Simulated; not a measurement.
## Ta₃Sn: the relaxed cell by functional

The starting cell is an entry of the Crystallography Open Database (1955):

```
Ta Sn
1.0
     5.27600    0.00000    0.00000
     0.00000    5.27600    0.00000
     0.00000    0.00000    5.27600
Ta Sn
6 2
Direct
  0.25000 0.00000 0.50000
  0.50000 0.75000 0.00000
  0.75000 0.00000 0.50000
  0.50000 0.25000 0.00000
  0.00000 0.50000 0.75000
  0.00000 0.50000 0.25000
  0.00000 0.00000 0.00000
  0.50000 0.50000 0.50000
```

Atoms and cell were relaxed at zero pressure with plane-wave PAW DFT (one set of PAW datasets, made under PBE, for all functionals; 420 eV; 6×6×6 Γ-centred mesh, fermi-dirac occupations of width 0.100 eV; no spin polarisation, no spin-orbit coupling, no dispersion correction), keeping the symmetry (Pm-3n, No. 223).

Task: How do the functionals compare with each other and with the entry?

Result: The relaxed conventional cells:

| functional | a (Å) | volume (Å³/atom) | formation energy (eV/atom) |
| --- | --- | --- | --- |
| LDA | 5.219 | 17.76 | -0.082 |
| PBEsol | 5.260 | 18.20 | -0.084 |
| PBE | 5.321 | 18.83 | -0.039 |
| the entry | 5.276 | 18.36 | – |

LDA gives the smallest volume and PBE the largest, 6.0 % more, the usual order, since LDA overbinds and PBE's gradient terms loosen the lattice. Against the entry's volume: LDA -3.2 %, PBEsol -0.9 %, PBE +2.6 %. No verdict is drawn from this: the entry is old or was flagged in a check, so the entry may be off as well as the functionals. The formation energies span 0.04 eV an atom.

Caveats: each relaxation keeps the start's symmetry, so a distorted cell may lie lower; computed cells are at 0 K with fixed nuclei, while the entry holds thermal expansion, often some tenths of a per cent in volume and more in soft crystals; no spin-orbit coupling, which moves formation energies of heavy elements; formation energies are at zero smearing against the elements' usual phases under the same functional, gases as free molecules, uncorrected.

Run times: 4 timed runs behind this (inputs of 8 atoms) took 23 to 50 s of wall time each, on 2 threads of Intel Xeon Platinum 8375C (Ice Lake). Launch command: `dft run input.yaml --threads 2 --pin off --max-ram 5632MiB --backend cpu --events-out ev --progress --plain --runs-dir out`. The hosts were shared, and the program was a development build.
